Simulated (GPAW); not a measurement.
# ZnSe (Stilleite) (F-43m) in GPAW: a series of runs, part 2 of 2

GPAW 26.7.0. Earlier steps stand in the parts before.

## Step 3: Band structure, TPSS, spin-orbit coupling, no magnetisation

Input file run.py:

```python
import numpy as np
from ase.dft.bandgap import bandgap
from ase.io import read, write
from ase.units import GPa
from gpaw import GPAW, PW
from gpaw.spinorbit import soc_eigenstates

atoms = read('ZnSe.xyz')

calc = GPAW(mode=PW(600),
            xc='MGGA_X_TPSS+MGGA_C_TPSS',
            kpts={'size': (7, 7, 7), 'gamma': True},
            occupations={'name': 'fermi-dirac', 'width': 0.05},
            nbands=18,
            convergence={'density': 1e-05, 'energy': 1e-05},
            eigensolver='davidson',
            maxiter=150,
            txt='gpaw.txt')
atoms.calc = calc
energy = atoms.get_potential_energy()
forces = atoms.get_forces()
stress = atoms.get_stress()
calc.write('gs.gpw')
write('result.traj', atoms)
print(f'Energy: {energy:.6f} eV')
print('Forces (eV/A):')
print(forces.round(4))
print('Stress (GPa):', (stress / GPa).round(3))
print('Fermi level:', round(calc.get_fermi_level(), 4), 'eV')
print(f'Gap: {bandgap(calc)[0]:.4f} eV, direct: {bandgap(calc, direct=True)[0]:.4f} eV')

path = atoms.cell.bandpath('GXWKGLUWLK,UX', npoints=60, eps=1e-4)
bs_calc = calc.fixed_density(kpts=path, symmetry='off', nbands=29,
                             convergence={'bands': 'CBM+6.0', 'eigenstates': 1e-6}, txt='bands.txt')
bs = bs_calc.band_structure()
bs.write('bs.json')
print(f'Gap on the path: {bandgap(bs_calc)[0]:.4f} eV')

soc = soc_eigenstates(bs_calc, theta=90, phi=0, ignore_xc_potential=True)
np.savetxt('soc_bands.dat', soc.eigenvalues(), fmt='%.4f')
mesh = soc_eigenstates('gs.gpw', theta=90, phi=0, ignore_xc_potential=True)
np.savetxt('soc_mesh.dat', mesh.eigenvalues(), fmt='%.4f')
print('Fermi level with spin-orbit coupling:', round(mesh.fermi_level, 4), 'eV')
```

Input file ZnSe.xyz:

```xyz
2
Lattice="0.0000000000 2.8338000000 2.8338000000 2.8338000000 0.0000000000 2.8338000000 2.8338000000 2.8338000000 0.0000000000" Properties=species:S:1:pos:R:3 pbc="T T T"
Se     4.2507000000      4.2507000000      4.2507000000
Zn     0.0000000000      0.0000000000      0.0000000000
```

Potentials or basis: GPAW PAW data sets (gpaw-data 1.2.1), pw.

The run is started by

```console
OMP_NUM_THREADS=1 python run.py
```

gpaw.txt:

```text
__  _  _
 | _ |_)|_||  |
 |__||  | ||/\| - 26.7.0

Input parameters:
  mode=PW(ecut=600.0),
  convergence={'density': 1e-05, 'energy': 1e-05},
  eigensolver=Davidson(niter=2),
  kpts=MonkhorstPack(size=(7, 7, 7), gamma=True),
  maxiter=150,
  nbands=18,
  occupations=Occupations(name='fermi-dirac', width=0.05),
  xc=XC(name='MGGA_X_TPSS+MGGA_C_TPSS')

Diagonalizing LCAO Hamiltonian
Converting LCAO to pw mode

                    Se

       Zn

Atoms  # Å, Bohr magnetons
|   | symbol |        x |        y |        z |    initial magnetic moments |
|---|--------|----------|----------|----------|-----------------------------|
| 0 |     Se | 4.250700 | 4.250700 | 4.250700 | ( 0.0000,  0.0000,  0.0000) |
| 1 |     Zn | 0.000000 | 0.000000 | 0.000000 | ( 0.0000,  0.0000,  0.0000) |

Unit cell  # Å
| periodic |        x |        y |        z |  lengths |    angles |
|----------|----------|----------|----------|----------|-----------|
|      yes | 0.000000 | 2.833800 | 2.833800 | 4.007598 | 60.000000 |
|      yes | 2.833800 | 0.000000 | 2.833800 | 4.007598 | 60.000000 |
|      yes | 2.833800 | 2.833800 | 0.000000 | 4.007598 | 60.000000 |

Number of symmetries: 24
Symmetry operations  # r_c * U_cc + t_c -> r_c
|    | kind |            matrix            |
|----|------|------------------------------|
|  0 |  E   |  1, 0, 0,  0, 1, 0,  0, 0, 1 |
|  1 |  σ   |  1, 0, 0,  0, 0, 1,  0, 1, 0 |
|  2 |  σ   |  1, 0,-1,  0, 1,-1,  0, 0,-1 |
|  3 |  C3  |  1, 0,-1,  0, 0,-1,  0, 1,-1 |
|  4 |  C3  |  1,-1, 0,  0,-1, 1,  0,-1, 0 |
|  5 |  σ   |  1,-1, 0,  0,-1, 0,  0,-1, 1 |
|  6 |  σ   |  0, 1, 0,  1, 0, 0,  0, 0, 1 |
|  7 |  C3  |  0, 1, 0,  0, 0, 1,  1, 0, 0 |
|  8 |  C2  |  0, 1,-1,  1, 0,-1,  0, 0,-1 |
|  9 |  S4  |  0, 1,-1,  0, 0,-1,  1, 0,-1 |
| 10 |  C3  |  0, 0, 1,  1, 0, 0,  0, 1, 0 |
| 11 |  σ   |  0, 0, 1,  0, 1, 0,  1, 0, 0 |
| 12 |  S4  |  0, 0,-1,  1, 0,-1,  0, 1,-1 |
| 13 |  C3  |  0, 0,-1,  0, 1,-1,  1, 0,-1 |
| 14 |  S4  |  0,-1, 1,  1,-1, 0,  0,-1, 0 |
| 15 |  C2  |  0,-1, 1,  0,-1, 0,  1,-1, 0 |
| 16 |  C3  |  0,-1, 0,  1,-1, 0,  0,-1, 1 |
| 17 |  S4  |  0,-1, 0,  0,-1, 1,  1,-1, 0 |
| 18 |  S4  | -1, 1, 0, -1, 0, 1, -1, 0, 0 |
| 19 |  C3  | -1, 1, 0, -1, 0, 0, -1, 0, 1 |
| 20 |  C3  | -1, 0, 1, -1, 1, 0, -1, 0, 0 |
| 21 |  S4  | -1, 0, 1, -1, 0, 0, -1, 1, 0 |
| 22 |  σ   | -1, 0, 0, -1, 1, 0, -1, 0, 1 |
| 23 |  C2  | -1, 0, 0, -1, 0, 1, -1, 1, 0 |

BZ-sampling:
  Number of BZ points: 343
  Number of IBZ points: 20

  Monkhorst-Pack size: [7, 7, 7]
  Monkhorst-Pack shift: [0, 0, 0]

K-points  # in reciprocal-cell coordinates
[... 84 lines left out ...]
    |    d |        |      17.070 |    1.180 |

    Using partial waves for Zn as LCAO basis

Reference energy: -114964.858784  # eV

eigensolver:
  Davidson
  Converge bands: occupied
  niter=2

density mixing:
  MSR1-Mixer
  Pratt-step length: 0.05
  Maximum mixing coefficient: 0.75
  Old densities: 10
  SVD Regularization: 0.005
  Good broyden scale: 1.0
  Trust region scale: 1.0
  Backstep threshold: 4.0
  History deletion threshold: 6.0
  Fourier metric: weight=20.0, sigma=0.015

occupation numbers:
  Fermi-Dirac:
    width: 0.0500  # eV

poisson solver:
  ecut: 4800.0  # eV

xc functional:
  name: MGGA_X_TPSS+MGGA_C_TPSS with 2 nearest neighbor stencil

convergence criteria:
- Maximum integral of absolute [dens]ity change: 1e-05 electrons / valence electron
- Maximum [total energy] change in last 3 cyles: 1e-05 eV / valence electron
- Maximum integral of absolute [eigenst]ate change: 4e-08 eV^2 / valence electron
maximum number of iterations: 150

SCF iterations
|iter     | |      energy | eigst |  dens |
|---------|-|-------------|-------|-------|
|iter:   1| |   51.397268 | +2.08 |       |
|iter:   2| |  -20.737986 | +0.70 | -0.84 |
|iter:   3| |  -21.287870 | +0.06 | -1.19 |
|iter:   4| |  -20.981401 | -1.64 | -1.21 |
|iter:   5| |  -20.962285 | -1.55 | -1.42 |
|iter:   6| |  -21.047744 | -2.03 | -1.57 |
|iter:   7| |  -20.998963 | -2.63 | -1.61 |
|iter:   8| |  -20.954168 | -2.48 | -1.79 |
|iter:   9| |  -20.950473 | -3.53 | -1.97 |
|iter:  10| |  -20.949840 | -4.48 | -2.09 |
|iter:  11| |  -20.946981 | -4.22 | -2.12 |
|iter:  12| |  -20.941455 | -3.07 | -2.21 |
|iter:  13| |  -20.941585 | -3.95 | -2.70 |
|iter:  14| |  -20.941621c| -5.48 | -3.35 |
|iter:  15| |  -20.941642c| -5.49 | -3.61 |
|iter:  16| |  -20.941642c| -7.00 | -4.25 |
|iter:  17| |  -20.941642c| -7.26 | -4.62 |
|iter:  18| |  -20.941642c| -8.49c| -5.20c|

Converged in 18 steps
Energy contributions relative to reference atoms: (reference = -114964.858784)

Energy contributions:
  Kinetic:          11.962189
  Coulomb:         -10.124629
  Zero:              0.034282
  External:          0.000000
  Xc:              -22.813485
  Entropy:          -0.000000
  Spinorbit:         0.000000
  ----------------------------
  Free energy:     -20.941642
  Extrapolated:    -20.941642

dipole moment: (-7.100696, -7.100696, -7.100696)  # |e|*Ang

Fermi level: 4.554
Eigenvalues  # (at kpt = [0.000, 0.000, 0.000])
| band index |      eig [eV] | occ [0-2] |
|------------|---------------|-----------|
|          0 |        -9.631 |     2.000 |
|          1 |        -2.679 |     2.000 |
|          2 |        -2.679 |     2.000 |
|          3 |        -2.679 |     2.000 |
|          4 |        -2.310 |     2.000 |
|          5 |        -2.310 |     2.000 |
[... 10 lines left out ...]
|         16 |        17.076 |     0.000 |
|         17 |        17.076 |     0.000 |

Gap: 1.460 eV
Transition (v -> c):
  (s=0, k=0, n=8, [0.00, 0.00, 0.00]) -> (s=0, k=0, n=9, [0.00, 0.00, 0.00])
No difference between direct/indirect transitions

Forces  # eV/Ang
|       x |        y |        z |
|---------|----------|----------|
| 0.00000 | -0.00000 | -0.00000 |  # Se   0
| 0.00000 |  0.00000 |  0.00000 |  # Zn   1

Stress tensor  # eV/Ang^3
|         x |         y |         z |
|-----------|-----------|-----------|
| -0.010399 | -0.000000 | -0.000000 |
| -0.000000 | -0.010399 |  0.000000 |
| -0.000000 |  0.000000 | -0.010399 |

# Writing to gs.gpw (mode='')
```

Hardware: 1 thread of Arm Neoverse V2, shared host.

What came out:

* Free energy: -20.9416 eV
* Pressure: 1.7 GPa
* Band gap on the k mesh: 1.33 eV, direct
* Band gap along the path: 1.33 eV, direct

Levels at the corners of the path, in eV from the valence-band top:
```tsv
point	band 15	band 16	band 17	band 18	band 19	band 20	band 21	band 22
Γ	0.00	0.00	0.00	0.00	1.33	1.33	5.76	5.76
X	-2.43	-2.43	-2.25	-2.25	2.94	2.94	3.46	3.46
W	-3.03	-2.85	-2.81	-2.79	5.37	5.43	5.56	5.67
K	-3.31	-3.20	-1.94	-1.94	3.57	3.57	5.54	5.65
Γ	0.00	0.00	0.00	0.00	1.33	1.33	5.76	5.76
L	-1.12	-1.12	-0.89	-0.89	2.57	2.57	6.38	6.38
U	-3.31	-3.20	-1.94	-1.94	3.57	3.57	5.54	5.65
W	-3.03	-2.85	-2.81	-2.79	5.37	5.43	5.56	5.67
L	-1.12	-1.12	-0.89	-0.89	2.57	2.57	6.38	6.38
K	-3.31	-3.20	-1.94	-1.94	3.57	3.57	5.54	5.65
U	-3.31	-3.20	-1.94	-1.94	3.57	3.57	5.54	5.65
X	-2.43	-2.43	-2.25	-2.25	2.94	2.94	3.46	3.46
```

Caveat: spin-orbit coupling was added after a scalar SCF, so levels and gaps hold it while energy, forces, pressure and moments don't; this program's spin-orbit splittings come out too wide for heavy elements; the PAW data sets were made with another functional, which shifts forces and pressure a little.

## Step 4: Equation of state, AM05+D4

Input file run.py:

```python
from ase import Atoms
from ase.calculators.mixing import SumCalculator
from ase.eos import EquationOfState
from ase.io import Trajectory
from ase.units import GPa
from dftd4.ase import DFTD4
from gpaw import GPAW, PW, setup_paths

setup_paths.insert(0, '.')

atoms = Atoms(['Se', 'Zn'],
              cell=[[0.0, 2.8338, 2.8338],
                    [2.8338, 0.0, 2.8338],
                    [2.8338, 2.8338, 0.0]],
              scaled_positions=[[0.75, 0.75, 0.75],
                                [0.0, 0.0, 0.0]],
              pbc=True)

traj = Trajectory('eos.traj', 'w')
volumes, energies = [], []
for x in [0.94, 0.96, 0.98, 1.0, 1.02, 1.04, 1.06]:
    a = atoms.copy()
    a.set_cell(atoms.cell * x**(1 / 3), scale_atoms=True)
    calc = GPAW(mode=PW(600),
                xc='AM05',
                kpts={'size': (7, 7, 7), 'gamma': True},
                occupations={'name': 'fermi-dirac', 'width': 0.05},
                nbands=18,
                convergence={'density': 1e-05, 'energy': 1e-05},
                maxiter=150,
                txt=f'eos-{x:.2f}.txt')
    a.calc = SumCalculator([calc, DFTD4(method='am05')])
    energies.append(a.get_potential_energy())
    volumes.append(a.get_volume())
    p = -a.get_stress()[:3].mean() / GPa
    calc.write(f'eos-{x:.2f}.gpw')
    traj.write(a)
    print(f'{x:.2f} {volumes[-1]:10.4f} A^3 {energies[-1]:14.6f} eV {p:9.3f} GPa', flush=True)

v0, e0, B = EquationOfState(volumes, energies, eos='birchmurnaghan').fit()
print(f'V0 = {v0:.4f} A^3, E0 = {e0:.6f} eV, B0 = {B / GPa:.2f} GPa')
```

Potentials or basis: PAW data sets generated in the run's folder for this functional, pw.

The run is started by

```console
gpaw-setup -f AM05 Se Zn
OMP_NUM_THREADS=1 python run.py
```

Hardware: 1 thread of Arm Neoverse V2, shared host.

Results (log left out):

```
Equilibrium volume                      : 22.13 Å³/atom
Bulk modulus                            : 66 GPa
Pressure derivative of the bulk modulus : 4.6
```

Energy against volume, from the lowest point:
```tsv
volume (Å³/atom)	energy (meV/atom)
21.391	5.07
21.846	0.47
22.301	0.00
22.757	3.25
23.212	9.79
23.667	19.26
24.122	31.37
```

## Step 5: Equation of state, MS2

Changes to run.py since step 4:

```diff
@@ -1,3 +1,2 @@
 from ase import Atoms
-from ase.calculators.mixing import SumCalculator
 from ase.eos import EquationOfState
@@ -5,6 +4,3 @@
 from ase.units import GPa
-from dftd4.ase import DFTD4
-from gpaw import GPAW, PW, setup_paths
-
-setup_paths.insert(0, '.')
+from gpaw import GPAW, PW
 
@@ -24,3 +20,3 @@
     calc = GPAW(mode=PW(600),
-                xc='AM05',
+                xc='MGGA_X_MS2+GGA_C_REGTPSS',
                 kpts={'size': (7, 7, 7), 'gamma': True},
@@ -31,4 +27,4 @@
                 txt=f'eos-{x:.2f}.txt')
-    a.calc = SumCalculator([calc, DFTD4(method='am05')])
-    energies.append(a.get_potential_energy())
+    a.calc = calc
+    energies.append(a.get_potential_energy(force_consistent=True))
     volumes.append(a.get_volume())
```

Potentials or basis: GPAW PAW data sets (gpaw-data 1.2.1), pw.

The run is started by

```console
OMP_NUM_THREADS=1 python run.py
```

It converged, with:

```yaml
Equilibrium_volume: "22.60 Å³/atom (rough: see the caveat)"
Bulk_modulus: 65 GPa (rough)
```

Energy against volume, from the lowest point:
```tsv
volume (Å³/atom)	energy (meV/atom)
21.391	14.32
21.846	5.23
22.301	0.63
22.757	0.00
23.212	2.95
23.667	9.13
24.122	18.21
```

Caveat: the PAW data sets were made with another functional, which shifts forces and pressure a little.

## Step 6: Against experiment

Step 3. Against the measured gap of ZnSe, 2.695 eV (an exciton energy, a little under the gap; 300 K; “Alloy Disordering Effects on the Thermal Conductivity and Energy Gap Temperature Dependence of Cd1−xZnxSe Ternary Crystals Grown by the Bridgman Method”, 2023, pmc:10253836), the calculated 1.33 eV is off by -1.36 eV. So large a miss can be the level of theory's own, or it may mean another phase, state or a wrong row. The value is that of TPSS, without temperature or zero-point motion.
